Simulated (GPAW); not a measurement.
# SiO2 (R32) in GPAW: settings compared

One crystal, SiO2, is run at these levels: revPBE, BLYP; tasks: single point.

Program: GPAW 26.7.0. These are calculated values, not measurements. Logs are shortened: lines on timing, memory, paths and dates and some standing lists are left out, and cuts for length are marked. The log counts tension as positive stress, the text compression.

## (1) The crystal as given

Symmetry: R32, No. 155, trigonal system. The conventional cell has a = 7.951 Å, b = 7.951 Å, c = 7.850 Å, α = 90.00°, β = 90.00°, γ = 120.00°. Around Si (site symmetry 2) lie 4 O at 1.61 to 1.62 Å. Around O (site symmetry 2) lie 2 Si at 1.61 Å. O (site symmetry 2) has 2 Si at 1.62 Å as nearest neighbours.

The cell comes from a database or a generator and needn't be the stable form of this composition.

## (2) Single point, revPBE

run.py reads:

```python
from ase.dft.bandgap import bandgap
from ase.io import read, write
from ase.units import GPa
from gpaw import GPAW, PW

atoms = read('POSCAR')

calc = GPAW(mode=PW(800),
            xc='revPBE',
            kpts={'size': (4, 4, 4), 'gamma': True},
            occupations={'name': 'fermi-dirac', 'width': 0.05},
            nbands=43,
            convergence={'density': 1e-05, 'energy': 1e-05},
            maxiter=150,
            txt='gpaw.txt')
atoms.calc = calc
energy = atoms.get_potential_energy()
forces = atoms.get_forces()
stress = atoms.get_stress()
calc.write('gs.gpw')
write('result.traj', atoms)
print(f'Energy: {energy:.6f} eV')
print('Forces (eV/A):')
print(forces.round(4))
print('Stress (GPa):', (stress / GPa).round(3))
print('Fermi level:', round(calc.get_fermi_level(), 4), 'eV')
print(f'Gap: {bandgap(calc)[0]:.4f} eV, direct: {bandgap(calc, direct=True)[0]:.4f} eV')
```

POSCAR reads:

```
SiO2
1.0
    3.9755720963      2.2952976200      2.6165425814
   -3.9755720963      2.2952976200      2.6165425814
    0.0000000000     -4.5905952400      2.6165425814
Si O
3 6
Direct
    0.2843290800      0.5000000000      0.7156709200
    0.5000000000      0.7156709200      0.2843290800
    0.7156709200      0.2843290800      0.5000000000
    0.3335183350      0.6664816650      0.0000000000
    0.6664816650      0.0000000000      0.3335183350
    0.0000000000      0.3335183350      0.6664816650
    0.6905117700      0.5000000000      0.3094882300
    0.5000000000      0.3094882300      0.6905117700
    0.3094882300      0.6905117700      0.5000000000
```

Potentials or basis: the program's PAW data sets (release 1.2.1) made for this functional, pw.

Run with:

```sh
$ OMP_NUM_THREADS=1 python run.py
```

gpaw.txt:

```text
__  _  _
 | _ |_)|_||  |
 |__||  | ||/\| - 26.7.0

Input parameters:
  mode=PW(ecut=800.0),
  convergence={'density': 1e-05, 'energy': 1e-05},
  kpts=MonkhorstPack(size=(4, 4, 4), gamma=True),
  maxiter=150,
  nbands=43,
  occupations=Occupations(name='fermi-dirac', width=0.05),
  xc=XC(name='revPBE')

Diagonalizing LCAO Hamiltonian
Converting LCAO to pw mode

           Si  O
        O       Si
         Si  O
                   O
        O

Atoms  # Å, Bohr magnetons
|   | symbol |         x |         y |        z |    initial magnetic moments |
|---|--------|-----------|-----------|----------|-----------------------------|
| 0 |     Si | -0.857415 | -1.485087 | 3.924814 | ( 0.0000,  0.0000,  0.0000) |
| 1 |     Si | -0.857415 |  1.485087 | 3.924814 | ( 0.0000,  0.0000,  0.0000) |
| 2 |     Si |  1.714831 |  0.000000 | 3.924814 | ( 0.0000,  0.0000,  0.0000) |
| 3 |      O | -1.323720 |  2.295298 | 2.616543 | ( 0.0000,  0.0000,  0.0000) |
| 4 |      O |  2.649646 | -0.001274 | 2.616543 | ( 0.0000,  0.0000,  0.0000) |
| 5 |      O | -1.325926 | -2.294024 | 2.616543 | ( 0.0000,  0.0000,  0.0000) |
| 6 |      O |  0.757393 |  1.311844 | 3.924814 | ( 0.0000,  0.0000,  0.0000) |
| 7 |      O |  0.757393 | -1.311844 | 3.924814 | ( 0.0000,  0.0000,  0.0000) |
| 8 |      O | -1.514787 |  0.000000 | 3.924814 | ( 0.0000,  0.0000,  0.0000) |

Unit cell  # Å
| periodic |         x |         y |        z |  lengths |    angles |
|----------|-----------|-----------|----------|----------|-----------|
|      yes |  3.975572 |  2.295298 | 2.616543 | 5.283925 | 97.595668 |
|      yes | -3.975572 |  2.295298 | 2.616543 | 5.283925 | 97.595668 |
|      yes |  0.000000 | -4.590595 | 2.616543 | 5.283925 | 97.595668 |

Number of symmetries: 6
Symmetry operations  # r_c * U_cc + t_c -> r_c
|   | kind |            matrix            |
|---|------|------------------------------|
| 0 |  E   |  1, 0, 0,  0, 1, 0,  0, 0, 1 |
| 1 |  C3  |  0, 1, 0,  0, 0, 1,  1, 0, 0 |
| 2 |  C3  |  0, 0, 1,  1, 0, 0,  0, 1, 0 |
| 3 |  C2  |  0, 0,-1,  0,-1, 0, -1, 0, 0 |
| 4 |  C2  |  0,-1, 0, -1, 0, 0,  0, 0,-1 |
| 5 |  C2  | -1, 0, 0,  0, 0,-1,  0,-1, 0 |

BZ-sampling:
  Number of BZ points: 64
  Number of IBZ points: 13

  Monkhorst-Pack size: [4, 4, 4]
  Monkhorst-Pack shift: [0.125, 0.125, 0.125]

K-points  # in reciprocal-cell coordinates
|     |                                coordinates |     weight |
|-----|--------------------------------------------|------------|
|   0 | (  0.00000000,   0.00000000,   0.00000000) | 0.01562500 |
|   1 | (  0.25000000,   0.00000000,  -0.25000000) | 0.09375000 |
|   2 | (  0.25000000,   0.00000000,   0.00000000) | 0.09375000 |
|   3 | (  0.25000000,   0.25000000,  -0.25000000) | 0.09375000 |
|   4 | (  0.25000000,   0.25000000,   0.00000000) | 0.09375000 |
|   5 | (  0.25000000,   0.25000000,   0.25000000) | 0.03125000 |
|   6 | (  0.50000000,   0.00000000,   0.00000000) | 0.04687500 |
|   7 | (  0.50000000,   0.25000000,  -0.25000000) | 0.09375000 |
|   8 | (  0.50000000,   0.25000000,   0.00000000) | 0.18750000 |
|   9 | (  0.50000000,   0.25000000,   0.25000000) | 0.09375000 |
| ... |                                            |            |
|  12 | (  0.50000000,   0.50000000,   0.50000000) | 0.01562500 |

Plane wave coefficients: 7378
Cutoff: 800.0 eV

Spin-components: 1 (collinear spins)
Bands:           43
Projectors:      45
Spin-degeneracy: 2
Datatype:        complex128

Parallelization:
  kpt:    1
  domain: 1
  band:   1

Density:
  Valence electrons: 48.0
  Components: 1
  Grid points: [35 35 35]
  Charge: 0.0  # |e|

Potential:
  Grid points: [35 35 35]

species:
  Si:
    name:    Silicon
    Z:       14.0
    valence: 4
    core:    10
    charge:  0.0  # [|e|]
    compensation charges:
      type: gauss
      rc: 0.33  # [Å]
      lmax: 2
    cutoffs:
      filter: 1.86  # [Å]
      core: 2.06  # [Å]
    projectors
    | kind |    occ | energy [eV] | rcut [Å] |
    |------|--------|-------------|----------|
    |   3s |  2.000 |     -10.782 |    1.058 |
    |   3p |  2.000 |      -4.060 |    1.058 |
    |    s |        |      16.430 |    1.058 |
    |    p |        |      23.151 |    1.058 |
    |    d |        |       0.000 |    1.058 |

    Using partial waves for Si as LCAO basis

  O:
    name:    Oxygen
    Z:       8.0
    valence: 6
    core:    2
    charge:  0.0  # [|e|]
    compensation charges:
      type: gauss
      rc: 0.21  # [Å]
      lmax: 2
    cutoffs:
      filter: 1.17  # [Å]
      core: 0.83  # [Å]
    projectors
    | kind |    occ | energy [eV] | rcut [Å] |
    |------|--------|-------------|----------|
    |   2s |  2.000 |     -23.998 |    0.688 |
    |   2p |  4.000 |      -8.969 |    0.598 |
    |    s |        |       3.214 |    0.688 |
    |    p |        |      18.243 |    0.598 |
    |    d |        |       0.000 |    0.619 |

    Using partial waves for O as LCAO basis

Reference energy: -35921.228625  # eV

eigensolver:
  PPCG
  Converge bands: occupied
  niter=2

density mixing:
  MSR1-Mixer
  Pratt-step length: 0.05
  Maximum mixing coefficient: 0.75
  Old densities: 10
  SVD Regularization: 0.005
  Good broyden scale: 1.0
  Trust region scale: 1.0
  Backstep threshold: 4.0
  History deletion threshold: 6.0
  Fourier metric: weight=20.0, sigma=0.015

occupation numbers:
  Fermi-Dirac:
    width: 0.0500  # eV

poisson solver:
  ecut: 6400.0  # eV

xc functional:
  name: revPBE with 2 nearest neighbor stencil

convergence criteria:
- Maximum integral of absolute [dens]ity change: 1e-05 electrons / valence electron
- Maximum [total energy] change in last 3 cyles: 1e-05 eV / valence electron
- Maximum integral of absolute [eigenst]ate change: 4e-08 eV^2 / valence electron
maximum number of iterations: 150

SCF iterations
|iter     | |      energy | eigst |  dens |
|---------|-|-------------|-------|-------|
|iter:   1| |  -76.695965 | +0.63 |       |
|iter:   2| |  -74.881676 | -1.37 | -0.69 |
|iter:   3| |  -68.532792 | -0.62 | -0.74 |
|iter:   4| |  -68.669606 | -2.59 | -1.37 |
|iter:   5| |  -68.727725 | -3.03 | -1.66 |
|iter:   6| |  -68.725967 | -3.76 | -2.31 |
|iter:   7| |  -68.726125 | -5.36 | -2.94 |
|iter:   8| |  -68.726162c| -6.36 | -3.32 |
|iter:   9| |  -68.726162c| -7.85c| -4.18 |
|iter:  10| |  -68.726163c| -7.67c| -4.76 |
|iter:  11| |  -68.726163c| -8.56c| -5.47c|

Converged in 11 steps
Energy contributions relative to reference atoms: (reference = -35921.228625)

Energy contributions:
  Kinetic:          94.128123
  Coulomb:         -87.493938
  Zero:              1.271003
  External:          0.000000
  Xc:              -76.631351
  Entropy:          -0.000000
  Spinorbit:         0.000000
  ----------------------------
  Free energy:     -68.726163
  Extrapolated:    -68.726163

dipole moment: (0.000000, -0.000000, -21.935616)  # |e|*Ang

Fermi level: 0.773
Eigenvalues  # (at kpt = [0.000, 0.000, 0.000])
| band index |      eig [eV] | occ [0-2] |
|------------|---------------|-----------|
|          0 |       -19.836 |     2.000 |
|        ... |               |           |
|         16 |        -2.197 |     2.000 |
|         17 |        -2.197 |     2.000 |
|         18 |        -2.152 |     2.000 |
|         19 |        -1.272 |     2.000 |
|         20 |        -1.272 |     2.000 |
|         21 |        -0.808 |     2.000 |
[... 8 lines left out ...]
|         30 |         9.926 |     0.000 |
|         31 |        10.731 |     0.000 |
|        ... |               |           |
|         42 |        15.431 |     0.000 |

Gap: 5.947 eV
Transition (v -> c):
  (s=0, k=0, n=23, [0.00, 0.00, 0.00]) -> (s=0, k=0, n=24, [0.00, 0.00, 0.00])
No difference between direct/indirect transitions

Forces  # eV/Ang
|        x |        y |        z |
|----------|----------|----------|
|  0.10842 |  0.18779 |  0.00000 |  # Si   0
|  0.10842 | -0.18779 |  0.00000 |  # Si   1
| -0.21685 |  0.00000 |  0.00000 |  # Si   2
| -0.66475 | -0.00000 |  0.00000 |  # O    3
|  0.33237 |  0.57569 | -0.00000 |  # O    4
|  0.33237 | -0.57569 | -0.00000 |  # O    5
|  0.43048 |  0.74561 |  0.00000 |  # O    6
|  0.43048 | -0.74561 | -0.00000 |  # O    7
| -0.86095 | -0.00000 |  0.00000 |  # O    8

Stress tensor  # eV/Ang^3
|         x |         y |         z |
|-----------|-----------|-----------|
| -0.053108 | -0.000000 | -0.000000 |
| -0.000000 | -0.053108 | -0.000000 |
| -0.000000 | -0.000000 | -0.056488 |

# Writing to gs.gpw (mode='')
```

It took 73 s on 1 thread of Arm Neoverse V2, shared host; peak memory 0.31 GiB.

What came out:

```yaml
Free_energy: -68.7262 eV
Pressure: 8.7 GPa
Largest_force: 0.861 eV/Å
Band_gap_on_the_k_mesh: 5.95 eV, direct
```

Forces in eV/Å, atoms in the order of the input:
```
Si   0.108  0.188  0.000
Si   0.108 -0.188  0.000
Si  -0.217  0.000  0.000
O   -0.665  0.000  0.000
O    0.332  0.576  0.000
O    0.332 -0.576  0.000
O    0.430  0.746  0.000
O    0.430 -0.746  0.000
O   -0.861  0.000  0.000
```

revPBE gaps usually lie below the measured ones, often by a third to a half.

## (3) Single point, BLYP

run.py, as its differences from that of step 2:

```diff
@@ -3,3 +3,5 @@
 from ase.units import GPa
-from gpaw import GPAW, PW
+from gpaw import GPAW, PW, setup_paths
+
+setup_paths.insert(0, '.')
 
@@ -8,3 +10,3 @@
 calc = GPAW(mode=PW(800),
-            xc='revPBE',
+            xc='BLYP',
             kpts={'size': (4, 4, 4), 'gamma': True},
@@ -13,2 +15,3 @@
             convergence={'density': 1e-05, 'energy': 1e-05},
+            eigensolver='davidson',
             maxiter=150,
```

POSCAR is that of step 2.

Potentials or basis: PAW data sets generated in the run's folder for this functional, pw.

Run with:

```sh
$ gpaw-setup -f BLYP O Si
$ OMP_NUM_THREADS=1 python run.py
```

Run time: 66 s. Hardware: 1 thread of Arm Neoverse V2, shared host; peak memory 0.3 GiB.

It converged, with:

| Property | Result |
| --- | --- |
| Free energy | -68.6907 eV |
| Pressure | 8.2 GPa |
| Largest force | 0.723 eV/Å |
| Band gap on the k mesh | 5.78 eV, direct |

Forces in eV/Å, atoms in the order of the input:
```
Si   0.027  0.046  0.000
Si   0.027 -0.046  0.000
Si  -0.053  0.000  0.000
O   -0.570  0.000  0.000
O    0.285  0.494  0.000
O    0.285 -0.494  0.000
O    0.361  0.626  0.000
O    0.361 -0.626  0.000
O   -0.723  0.000  0.000
```

Stress tensor (GPa, compression positive):
```
8.06 0.00 0.00
0.00 8.06 0.00
0.00 0.00 8.55
```

Levels at points of the mesh, in eV from the valence-band top:
| k point | band 20 | band 21 | band 22 | band 23 | band 24 | band 25 | band 26 | band 27 | band 28 | band 29 |
| --- | --- | --- | --- | --- | --- | --- | --- | --- | --- | --- |
| (0.00, 0.00, 0.00) | -0.81 | -0.81 | -0.34 | -0.34 | 0.00 | 5.78 | 9.34 | 9.45 | 9.63 | 9.63 |
| (0.50, 0.00, 0.00) | -1.05 | -0.84 | -0.78 | -0.27 | -0.04 | 7.42 | 7.87 | 8.99 | 9.76 | 10.55 |
| (0.50, 0.50, 0.00) | -1.01 | -0.95 | -0.79 | -0.44 | -0.15 | 8.10 | 8.67 | 8.96 | 9.27 | 9.86 |
| (0.50, 0.50, 0.50) | -1.00 | -0.97 | -0.97 | -0.76 | -0.76 | 8.82 | 9.23 | 9.60 | 9.60 | 10.20 |
